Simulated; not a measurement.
**LaAg: levels along high-symmetry lines**

```
La Ag
1.0
     3.76000    0.00000    0.00000
     0.00000    3.76000    0.00000
     0.00000    0.00000    3.76000
La Ag
1 1
Direct
  0.50000 0.50000 0.50000
  0.00000 0.00000 0.00000
```

Atom numbers follow the list: La1, Ag2.

Conventional cell: a = 3.760 Å, b = 3.760 Å, c = 3.760 Å, α = 90.00°, β = 90.00°, γ = 90.00°. La (atom 1) is surrounded by 8 Ag at 3.26 Å. Ag (atom 2) has 8 La at 3.26 Å as nearest neighbours.

The cell is COD entry 9008798, as deposited and not checked against the literature; nothing was relaxed.

Spin–orbit coupling is left out, though it moves levels of the heavy atoms by tenths of an eV or more.

The calculation used DFT, PBE, all-electron LAPW, scalar-relativistic.

The runs use a Γ-centred 9×9×9 k mesh, Fermi–Dirac smearing of 0.08 eV, basis error target 0.25 meV/atom, no spin polarisation.

Points in fractions of the reciprocal vectors of this cell: Γ (0, 0, 0), X (0, 0.5, 0), M (0.5, 0.5, 0), R (0.5, 0.5, 0.5). The path joins them by straight lines in the order Γ–X–M–Γ–R–X–R–M; legs that retrace an earlier one aren't tabulated. Energies are in eV from the Fermi level.

Problem. Metal or insulator at this level of theory?

Solution. No gap opens: metallic or semimetallic.

Problem. Tabulate bands 23 to 27, counted from the lowest band of the run, along the path.

Solution. 
| k (1/Å) | point | band 23 | band 24 | band 25 | band 26 | band 27 |
| --- | --- | --- | --- | --- | --- | --- |
| 0.00 | Γ | -4.67 | 0.20 | 0.20 | 1.61 | 1.61 |
| 0.21 |  | -4.67 | 0.15 | 0.32 | 1.52 | 1.60 |
| 0.42 |  | -4.27 | 0.05 | 0.30 | 1.37 | 1.57 |
| 0.63 |  | -3.25 | -0.63 | -0.07 | 1.48 | 1.48 |
| 0.84 | X | -2.23 | -1.72 | -0.12 | 1.39 | 1.39 |
| 1.04 |  | -1.95 | -1.84 | 0.13 | 1.27 | 1.47 |
| 1.25 |  | -2.34 | -0.92 | 0.80 | 1.12 | 1.56 |
| 1.46 |  | -2.57 | 0.09 | 0.97 | 1.32 | 1.56 |
| 1.67 | M | -2.62 | 0.89 | 0.89 | 0.92 | 1.60 |
| 1.97 |  | -2.60 | -0.16 | 1.00 | 1.36 | 1.54 |
| 2.26 |  | -3.34 | -0.10 | 0.88 | 0.89 | 1.44 |
| 2.56 |  | -4.56 | 0.21 | 0.39 | 1.36 | 1.57 |
| 2.85 | Γ | -4.67 | 0.20 | 0.20 | 1.61 | 1.61 |
| 3.21 |  | -4.34 | 0.38 | 0.38 | 1.30 | 1.49 |
| 3.58 |  | -3.05 | 0.39 | 0.39 | 1.17 | 1.28 |
| 3.94 |  | -2.29 | -1.01 | -1.01 | 1.14 | 1.60 |
| 4.30 | R | -1.73 | -1.73 | -1.73 | 0.12 | 1.66 |
| 4.60 |  | -2.13 | -1.27 | -1.20 | 0.94 | 1.61 |
| 4.89 |  | -2.32 | -0.63 | -0.28 | 1.28 | 1.57 |
| 5.19 |  | -2.06 | -1.53 | 0.36 | 0.76 | 1.60 |
| 5.48 | X | -2.23 | -1.72 | -0.12 | 1.39 | 1.39 |
| 6.66 | R | -1.73 | -1.73 | -1.73 | 0.12 | 1.66 |
| 6.87 |  | -2.03 | -1.43 | -1.43 | 0.61 | 1.64 |
| 7.08 |  | -2.39 | -0.63 | -0.63 | 1.24 | 1.54 |
| 7.29 |  | -2.57 | 0.38 | 0.38 | 1.18 | 1.53 |
| 7.50 | M | -2.62 | 0.89 | 0.89 | 0.92 | 1.60 |

The run behind this (2 atoms in its input) needed 30 s of wall time on one thread (processor not recorded). The program was a development build.
